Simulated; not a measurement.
**AlNi3: competing structures**

All numbers below come from an electronic-structure code, DFT PBE, scalar-relativistic, plane waves, PAW. All cells share a 420 eV cutoff and Γ-centred k meshes spaced at most 0.3 Å⁻¹ (0.19 for metals, 2π included).

All energies are static (0 K, no zero-point motion). Only the structures computed here compete, so a lower one can exist. For metals, differences of a few meV/atom aren't resolved. Magnetic atoms first started from parallel or listed moments, and other orders weren't tried. A dash marks a run without spin. The functional can misorder magnetic and non-magnetic phases.

```
#   started from         space group  atoms  V (Å³/atom)  ΔE (meV/atom)  gap on mesh (eV)  net m per atom / largest site m (μB)
1  database cell     Pm-3m (No. 221)      4         11.3              0              0.00                           0.19 / 0.28
2  database cell  P6_3/mmc (No. 194)      8         11.4             12              0.00                           0.14 / 0.20
3  database cell     Fm-3m (No. 225)      4         11.4             58              0.00                                     -
4       A15 type     Pm-3n (No. 223)      8         11.7            176              0.00                           0.06 / 0.08
5      Li3N type    P6/mmm (No. 191)      4         16.4           1092              0.00                                     -
```

The lowest structure: Space group Pm-3m (No. 221), cubic, a = 3.567 Å. Al has 12 Ni at 2.52 Å; around Ni lie 4 Al at 2.52 Å and 8 Ni at 2.52 Å. Its energy against the elements is -0.43 eV/atom. The zero of energy is the lowest elemental structures computed at the same level; no fitted shifts are applied.

```cif
data_structure
_symmetry_space_group_name_H-M 'Pm-3m'
_symmetry_Int_Tables_number 221
_cell_length_a 3.5667
_cell_length_b 3.5667
_cell_length_c 3.5667
_cell_angle_alpha 90.000
_cell_angle_beta 90.000
_cell_angle_gamma 90.000
_cell_volume 45.37
loop_
_atom_site_label
_atom_site_type_symbol
_atom_site_symmetry_multiplicity
_atom_site_Wyckoff_symbol
_atom_site_fract_x
_atom_site_fract_y
_atom_site_fract_z
_atom_site_occupancy
Al1 Al 1 a 0.00000 0.00000 0.00000 1
Ni1 Ni 3 c 0.00000 0.50000 0.50000 1
```

The second: Space group P6_3/mmc (No. 194), hexagonal, a = 5.071 Å, c = 4.081 Å. Around Al lie 12 Ni at 2.52–2.54 Å; around Ni lie 8 Ni at 2.50–2.57 Å and 4 Al at 2.52–2.54 Å.

Time and hardware: 13 of the runs behind this needed 1.9 s to 9 min of wall time each (median 93 s), on 1 to 2 threads of various Arm Neoverse and Intel Xeon processors (where recorded). Launch command of the longest: `dft run input.yaml --threads 1 --pin off --max-ram 2560MiB --backend cpu --events-out ev --progress --plain --runs-dir out`. Some hosts were shared, and the program was a development build.
